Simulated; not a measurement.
Computed with an electronic-structure code, DFT PBE, scalar-relativistic, plane waves, PAW.

Cutoff 420 eV; k points 10×10×6 on the computed 4-atom cell (Γ-centred); Gaussian smearing, width 0.10 eV; no spin polarisation.

```
CELL_PARAMETERS angstrom
3.55000 0.00000 0.00000
0.00000 3.55000 0.00000
0.00000 0.00000 6.31000
ATOMIC_POSITIONS crystal
Zr 0.00000 0.50000 0.19000
Zr 0.52745 0.99820 0.77787
S 0.00000 0.50000 0.69000
S 0.50000 0.00000 0.31000
```

Q: Is this geometry at equilibrium? Which atom feels the largest force?

A: It isn't. Atom 2 (Zr) feels (-0.82, 0.06, 1.15) eV/Å, 1.414 eV/Å in size.

Q: Give all forces and the stress.

A:
| atom | Fx | Fy | Fz |
| --- | --- | --- | --- |
| Zr1 | -0.006 | 0.000 | -1.029 |
| Zr2 | -0.819 | 0.056 | 1.151 |
| S3 | 0.780 | -0.054 | -0.468 |
| S4 | 0.045 | -0.003 | 0.347 |
Stress (GPa, compression positive):
```
-2.57 -0.08 -0.88
-0.08 -2.47  0.06
-0.88  0.06 -9.54
```

Run time: the PBE single point behind this (4 atoms in its input) needed 24 s of wall time on one thread (processor not recorded). The program was a development build.
